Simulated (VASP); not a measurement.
Here is a VASP 6.6.1 calculation.

INCAR

```
SYSTEM = TaAu
AGGAC = 0.0 ; ALGO = Fast
DIPOL = 0.5 0.5 0.500 ; EDIFF = 1E-6
EDIFFG = -0.005 ; ENCUT = 520
GGA = MK ; IBRION = 2
IDIPOL = 3 ; ISIF = 2
ISMEAR = 0 ; LASPH = .TRUE.
LCHARG = .FALSE. ; LDIPOL = .TRUE.
LREAL = .FALSE. ; LUSE_VDW = .TRUE.
LWAVE = .FALSE. ; NELM = 100
NSW = 60 ; PARAM1 = 0.1234
PARAM2 = 1.0 ; PREC = Accurate
SIGMA = 0.05
```

File KPOINTS:

```
k-points
0
G
  9 9 1
  0 0 0
```

The input POSCAR:

```
TaAu
1.0
    2.9136429400      0.0000000000      0.0000000000
    0.0000000000      2.9136429400      0.0000000000
    0.0000000000      0.0000000000     25.2466412000
Ta Au
3 3
Selective dynamics
Direct
    0.5000000000      0.5000000000      0.2970692196  F F F
    0.5000000000      0.5000000000      0.4594138439  F F F
    0.5000000000      0.5000000000      0.6217584682  T T T
    0.0000000000      0.0000000000      0.3782415318  F F F
    0.0000000000      0.0000000000      0.5405861561  T T T
    0.0000000000      0.0000000000      0.7029307804  T T T
```

Potentials or basis: VASP PAW PBE potentials, release 64 (Ta_pv, Au).

Command:

```bash
$ cat potpaw_PBE.64/Ta_pv/POTCAR potpaw_PBE.64/Au/POTCAR > POTCAR
$ mpirun -np 1 vasp_std > vasp.out
```

Problem. Estimate the energy gained by relaxing.

Solution. 7.1 meV/atom.

Problem. Estimate the band gap on the k mesh.

Solution. None (metal or under the smearing width).

Final structure:
```xyz
6
Lattice="2.9136 0.0000 0.0000 0.0000 2.9136 0.0000 0.0000 0.0000 25.2466" Properties=species:S:1:pos:R:3 pbc="T T T"
Ta    1.4568    1.4568    7.5000
Ta    1.4568    1.4568   11.5987
Ta    1.4568    1.4568   15.7043
Au    0.0000    0.0000    9.5493
Au    0.0000    0.0000   13.6407
Au    0.0000    0.0000   17.6375
```

 The run has no spin-orbit coupling, so splittings on Au, Ta are missing.

Cost: the optB86b-vdW relaxation behind this (6 atoms in its input) needed 30 min on one MPI rank of AMD EPYC 9R45 (Zen 5). The host was shared with other jobs, which can slow a run.
